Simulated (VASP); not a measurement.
# A VASP 6.6.1 single-point calculation on TlBr

INCAR

```
NELM = 93
ENCUT = 520
LASPH = .TRUE.
PREC = Accurate
LWAVE = .FALSE.
ISMEAR = -1
LCHARG = .FALSE.
NSW = 0
ISIF = 2
LREAL = .FALSE.
GGA = PE
NBANDS = 17
IBRION = -1
EDIFF = 1E-7
SIGMA = 0.02
```

KPOINTS

```
KPOINTS created by Atomic Simulation Environment
0
Gamma
6 6 6
0 0 0
```

POSCAR

```
Tl Br
 1.0000000000000000
     3.1785369999999999    0.0000000000000000    3.3016899999999998
     0.0000000000000000    3.3016899999999998    3.3016899999999998
     3.1785369999999999    3.3016899999999998    0.0000000000000000
 Tl  Br
   1   1
Cartesian
  0.0000000000000000  0.0000000000000000  0.0000000000000000
  3.1785369999999995  3.3016900000000002  3.3016900000000007
```

The recommended PBE PAW datasets give the neutral cell 20 valence electrons.

Command

```
mpirun -np 1 vasp_std
```

Predict the outcome of this run.

VASP stopped before the first electronic step.

Standard output (part)

```
|     EEEEEEE  RRRRRR   RRRRRR   OOOOOOO  RRRRRR      ###     ###     ###     |
|     E        R     R  R     R  O     O  R     R     ###     ###     ###     |
|     E        R     R  R     R  O     O  R     R     ###     ###     ###     |
|     EEEEE    RRRRRR   RRRRRR   O     O  RRRRRR       #       #       #      |
|     E        R    R   R    R   O     O  R    R      ###     ###     ###     |
|     EEEEEEE  R     R  R     R  OOOOOOO  R     R     ###     ###     ###     |
|     ERROR: the triple product of the basis vectors is negative exchange     |
|     two basis vectors                                                       |
|       ---->  I REFUSE TO CONTINUE WITH THIS SICK JOB ... BYE!!! <----       |
```

The fault: left-handed cell vectors.

Timing: the VASP run behind this (2 atoms in its input) lasted 0.8 s of wall time on one MPI rank of Intel Xeon Platinum 8488C. The host was shared with other jobs.
